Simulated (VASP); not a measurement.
# HfO2 (Fm-3m) in VASP: electric field gradients with PBE

Aim: the electric field gradients of HfO2 with PBE.

Program: VASP 6.6.1. These are calculated values, not measurements. Logs are shortened: lines on timing, memory, paths and dates and some standing lists are left out, and cuts for length are marked.

**1. The structure**

The structure is cubic, space group Fm-3m (No. 225). The conventional cell has a = 5.115 Å, b = 5.115 Å, c = 5.115 Å, α = 90.00°, β = 90.00°, γ = 90.00°. Hf (site symmetry m-3m) has 8 O at 2.21 Å as nearest neighbours. O (site symmetry -43m) has 4 Hf at 2.21 Å as nearest neighbours.

Measurements of this composition are mostly on another form, of space group No. 14.

**2. Electric field gradients, PBE**

INCAR reads:

```
ALGO     = Normal         # electronic algorithm
EDIFF    = 1E-8           # SCF threshold, eV
ENCUT    = 520            # plane-wave cutoff, eV
GGA      = PE             # functional
ISIF     = 2              # what is computed and relaxed
ISMEAR   = -1             # smearing method
LASPH    = T              # aspherical terms in the spheres
LCHARG   = F              # write CHGCAR
LEFG     = T            
LREAL    = F              # projectors in reciprocal space
LWAVE    = F              # write WAVECAR
NBANDS   = 18             # bands
NELM     = 80             # most SCF steps
PREC     = Accurate       # precision mode
SIGMA    = 0.01           # smearing width, eV
```

KPOINTS reads:

```
k-points
0
Gamma
  9 9 9
```

POSCAR reads:

```
HfO2
1.0
    0.0000000000      2.5575000000      2.5575000000
    2.5575000000      0.0000000000      2.5575000000
    2.5575000000      2.5575000000      0.0000000000
Hf O
1 2
Direct
    0.0000000000      0.0000000000      0.0000000000
    0.2500000000      0.2500000000      0.2500000000
    0.7500000000      0.7500000000      0.7500000000
```

Potentials or basis: VASP PAW PBE potentials, release 64 (Hf_pv, O).

The run is started by

```
$ cat potpaw_PBE.64/Hf_pv/POTCAR potpaw_PBE.64/O/POTCAR > POTCAR
$ mpirun -np 1 vasp_std > vasp.out
```

OUTCAR:

```text
EDIFF = 1E-8
   ENCUT = 520
   GGA = PE
   ISIF = 2
   ISMEAR = -1
   LASPH = T
   LREAL = F
   NELM = 80
   PREC = Accurate

 ion  position               nearest neighbor table
   1  0.000  0.000  0.000-   3 2.21   3 2.21   3 2.21   2 2.21   3 2.21   2 2.21   2 2.21   2 2.21

   2  0.250  0.250  0.250-   1 2.21   1 2.21   1 2.21   1 2.21
   3  0.750  0.750  0.750-   1 2.21   1 2.21   1 2.21   1 2.21

  LATTYP: Found a face centered cubic cell.
 ALAT       =     5.1150000000

  Lattice vectors:

 A1 = (   0.0000000000,   2.5575000000,   2.5575000000)
 A2 = (   2.5575000000,   0.0000000000,   2.5575000000)
 A3 = (   2.5575000000,   2.5575000000,   0.0000000000)

Analysis of symmetry for initial positions (statically):
=====================================================================
 Subroutine PRICEL returns:
 Original cell was already a primitive cell.

 Routine SETGRP: Setting up the symmetry group for a
 face centered cubic supercell.

 Subroutine GETGRP returns: Found 48 space group operations
 (whereof 48 operations were pure point group operations)
 out of a pool of 48 trial point group operations.

The static configuration has the point symmetry O_h .

Analysis of symmetry for dynamics (positions and initial velocities):
=====================================================================
 Subroutine PRICEL returns:
 Original cell was already a primitive cell.

 Routine SETGRP: Setting up the symmetry group for a
 face centered cubic supercell.

 Subroutine GETGRP returns: Found 48 space group operations
 (whereof 48 operations were pure point group operations)
 out of a pool of 48 trial point group operations.

The dynamic configuration has the point symmetry O_h .

 Subroutine INISYM returns: Found 48 space group operations
 (whereof 48 operations are pure point group operations),
 and found     1 'primitive' translations

----------------------------------------------------------------------------------------

                                     Primitive cell

  volume of cell :      33.4562

  direct lattice vectors                    reciprocal lattice vectors
     0.000000000  2.557500000  2.557500000    -0.195503421  0.195503421  0.195503421
     2.557500000  0.000000000  2.557500000     0.195503421 -0.195503421  0.195503421
     2.557500000  2.557500000  0.000000000     0.195503421  0.195503421 -0.195503421

  length of vectors
     3.616851186  3.616851186  3.616851186     0.338621859  0.338621859  0.338621859

  position of ions in fractional coordinates (direct lattice)
     0.000000000  0.000000000  0.000000000
     0.250000000  0.250000000  0.250000000
     0.750000000  0.750000000  0.750000000

  ion indices of the primitive-cell ions
   primitive index   ion index
                 1           1
                 2           2
                 3           3

----------------------------------------------------------------------------------------

 KPOINTS: k-points

Automatic generation of k-mesh.
 Grid dimensions read from file:
 generate k-points for:    9    9    9

 Generating k-lattice:

  Cartesian coordinates                     Fractional coordinates (reciprocal lattice)
    -0.021722602  0.021722602  0.021722602     0.111111111  0.000000000  0.000000000
     0.021722602 -0.021722602  0.021722602     0.000000000  0.111111111  0.000000000
     0.021722602  0.021722602 -0.021722602     0.000000000  0.000000000  0.111111111

  Length of vectors
     0.037624651  0.037624651  0.037624651

  Shift w.r.t. Gamma in fractional coordinates (k-lattice)
     0.000000000  0.000000000  0.000000000

 Subroutine IBZKPT returns following result:
 ===========================================

 Found     35 irreducible k-points:

 Following reciprocal coordinates:
            Coordinates               Weight
  0.000000  0.000000  0.000000      1.000000
  0.111111  0.000000  0.000000      8.000000
  0.222222  0.000000  0.000000      8.000000
  0.333333  0.000000  0.000000      8.000000
  0.444444  0.000000  0.000000      8.000000
  0.111111  0.111111  0.000000      6.000000
[... 16 lines left out ...]
 -0.333333  0.333333  0.000000     12.000000
  0.444444  0.444444  0.000000      6.000000
 [... further k-points ...]
   k-points           NKPTS =     35   k-points in BZ     NKDIM =     35   number of bands    NBANDS=     18
   number of dos      NEDOS =    301   number of ions     NIONS =      3
   total plane-waves  NPLWV =  21952
   dimension x,y,z NGX =    28 NGY =   28 NGZ =   28
   dimension x,y,z NGXF=    56 NGYF=   56 NGZF=   56
   ions per type =               1   2
   NGX,Y,Z   is equivalent  to a cutoff of  12.87, 12.87, 12.87 a.u.
   NGXF,Y,Z  is equivalent  to a cutoff of  25.74, 25.74, 25.74 a.u.
 SYSTEM =  unknown system
   PREC   = accura    normal or accurate (medium, high low for compatibility)
   ISTART =      0    job   : 0-new  1-cont  2-samecut
   ICHARG =      2    charge: 1-file 2-atom 10-const
   ISPIN  =      1    spin polarized calculation?
   LNONCOLLINEAR =      F non collinear calculations
   LSORBIT =      F    spin-orbit coupling
   LASPH  =      T    aspherical Exc in radial PAW
   ENCUT  =  520.0 eV  38.22 Ry    6.18 a.u.   6.72  6.72  6.72*2*pi/ulx,y,z
   NELM   =     80;   NELMIN=  2; NELMDL= -5     # of ELM steps
   EDIFF  = 0.1E-07   stopping-criterion for ELM
   LREAL  =      F    real-space projection
   EDIFFG = 0.1E-06   stopping-criterion for IOM
   NSW    =      0    number of steps for IOM
   IBRION =     -1    ionic relax: 0-MD 1-quasi-New 2-CG
   NFREE  =      0    steps in history (QN), initial steepest desc. (CG)
   ISIF   =      2    stress and relaxation
   ISYM   =      2    0-nonsym 1-usesym 2-fastsym
   POTIM  = 0.5000    time-step for ionic-motion
   TEBEG  =    0.0;   TEEND  =   0.0 temperature during run
   PSTRESS=    0.0 pullay stress
   NELECT =      22.0000    total number of electrons
   NUPDOWN=      -1.0000    fix difference up-down
   EMIN   =  10.00;   EMAX   =-10.00  energy-range for DOS
   EFERMI =   0.00;   METHOD = LEGACY
   ISMEAR =    -1;   SIGMA  =   0.01  broadening in eV -4-tet -1-fermi 0-gaus
   EFERMI_NEDOS =   21; number of points for ismear=-14 and -15
   IALGO  =     38    algorithm
   IMIX   =      4    mixing-type and parameters
     AMIX     =   0.40;   BMIX     =  1.00
     AMIX_MAG =   1.60;   BMIX_MAG =  1.00
  volume/ion in A,a.u.               =      11.15        75.26
  Fermi-wavevector in a.u.,A,eV,Ry     =   1.423607  2.690227 27.574337  2.026657
  Thomas-Fermi vector in A             =   2.544186
   LORBIT       =      0    0 simple, 1 ext, 2 COOP (PROOUT), +10 PAW based schemes
   GGA     = PE    functional components
   LHFCALC =     F    Hartree Fock is set to
   AEXX    =    0.0000 exact exchange contribution
   IVDW    =     0    specifies the selected vdW correction
   LEPSILON=     F    determine dielectric tensor
   LRPA    =     F    only Hartree local field effects (RPA)
 non-spin polarized calculation
  energy-cutoff  :      520.00
  volume of cell :       33.46
 maximum number of plane-waves:       914
   NGX = 13   NGY = 13   NGZ = 13

 number of electron      21.9999993 magnetization

 Free energy of the ion-electron system (eV)
  ---------------------------------------------------
  ext. energy  EPLUGINS =         0.00000000
  ---------------------------------------------------
  free energy    TOTEN  =       -30.23356070 eV

  energy without entropy =      -30.23356070  energy(sigma->0) =      -30.23356070

 E-fermi :   4.2610     XC(G=0): -11.6973

 val. band max:        4.0049510308   @ k =  -0.4444   0.4444   0.0000
 cond. band min:       7.8402984849   @ k =   0.4444   0.4444   0.0000
 fundamental gap:      3.8353474541
 Fermi energy:         4.2609763752

 k-point     1 :       0.0000    0.0000    0.0000
  band No.  band energies     occupation
      1     -25.7560      2.00000
      2     -25.7560      2.00000
      3     -25.7560      2.00000
      4     -14.5139      2.00000
      5     -11.6117      2.00000
      6      -1.1272      2.00000
[... 10 lines left out ...]
     17      14.1456      0.00000
     18      17.3891      0.00000
[... 466 lines left out ...]
      2     -25.8618      2.00000
      3     -25.8618      2.00000
      4     -12.7948      2.00000
      5     -12.5659      2.00000
      6      -2.1106      2.00000
[... 10 lines left out ...]
     17      15.8278      0.00000
     18      17.3610      0.00000

 [... further k-points ...]

------------------------ aborting loop because EDIFF is reached ----------------------------------------

  FORCE on cell =-STRESS in cart. coord.  units (eV):
  Direction    XX          YY          ZZ          XY          YZ          ZX
  --------------------------------------------------------------------------------------
  -------------------------------------------------------------------------------------
  Total       -1.2524616     -1.2524616     -1.2524616      0.0000000      0.0000000     -0.0000000
  in kB      -59.9788424    -59.9788424    -59.9788424      0.0000000      0.0000000     -0.0000000
  external PRESSURE =     -59.9788424 kB  Pullay stress =       0.0000000 kB

 VOLUME and BASIS-vectors are now :
 -----------------------------------------------------------------------------
  energy-cutoff  :      520.00
  volume of cell :       33.46
      direct lattice vectors                 reciprocal lattice vectors
     0.000000000  2.557500000  2.557500000    -0.195503421  0.195503421  0.195503421
     2.557500000  0.000000000  2.557500000     0.195503421 -0.195503421  0.195503421
     2.557500000  2.557500000  0.000000000     0.195503421  0.195503421 -0.195503421

 POSITION                                       TOTAL-FORCE (eV/Angst)
 -----------------------------------------------------------------------------------
      0.00000      0.00000      0.00000        -0.000000     -0.000000     -0.000000
      1.27875      1.27875      1.27875        -0.000000     -0.000000     -0.000000
      3.83625      3.83625      3.83625         0.000000      0.000000      0.000000
 -----------------------------------------------------------------------------------
    total drift:                                0.000000      0.000000      0.000000

  FREE ENERGIE OF THE ION-ELECTRON SYSTEM (eV)
  ---------------------------------------------------
  free  energy   TOTEN  =       -30.2335606955 eV

  energy  without entropy=      -30.2335606955  energy(sigma->0) =      -30.23356070

 Electric field gradients (V/A^2)
---------------------------------------------------------------------
 ion       V_xx      V_yy      V_zz      V_xy      V_xz      V_yz
---------------------------------------------------------------------
   1       0.000    -0.000    -0.000    -0.000    -0.000    -0.000
   2      -0.000     0.000    -0.000    -0.001    -0.001    -0.001
   3      -0.000     0.000    -0.000    -0.001    -0.001    -0.001
---------------------------------------------------------------------

 Electric field gradients after diagonalization (V/A^2)
 (convention: |V_zz| > |V_xx| > |V_yy|)
----------------------------------------------------------------------
 ion       V_xx      V_yy      V_zz     asymmetry (V_yy - V_xx)/ V_zz
----------------------------------------------------------------------
   1       0.000     0.000    -0.000       0.000
   2       0.001     0.001    -0.002       0.000
   3       0.001     0.001    -0.002       0.000
----------------------------------------------------------------------

           NMR quadrupolar parameters

 Cq : quadrupolar parameter    Cq=e*Q*V_zz/h
 eta: asymmetry parameters     (V_yy - V_xx)/ V_zz
 Q  : nuclear electric quadrupole moment in mb (millibarn)
----------------------------------------------------------------------
 ion       Cq(MHz)       eta       Q (mb)
----------------------------------------------------------------------
   1      -0.000       0.000       1.000
   2      -0.000       0.000       1.000
   3      -0.000       0.000       1.000
----------------------------------------------------------------------
```

Run time: 17 s. Hardware: 1 thread of AMD EPYC 9R45 (Zen 5), shared host; peak memory 0.14 GiB.

What came out:

```
Free energy            : -30.2336 eV
Pressure               : -6.0 GPa
Band gap on the k mesh : 3.84 eV, indirect (least direct gap 3.95 eV)
```

Electric field gradients, principal values (V/Å²):
```tsv
atom	Vxx	Vyy	Vzz
1 Hf	0.000	0.000	0.000
2 O	0.001	0.001	-0.002
3 O	0.001	0.001	-0.002
```

Caveat: spin-orbit coupling is left out, which moves the levels of the heavy elements; an odd mesh through Γ misses points on the zone boundary, where band edges often lie.
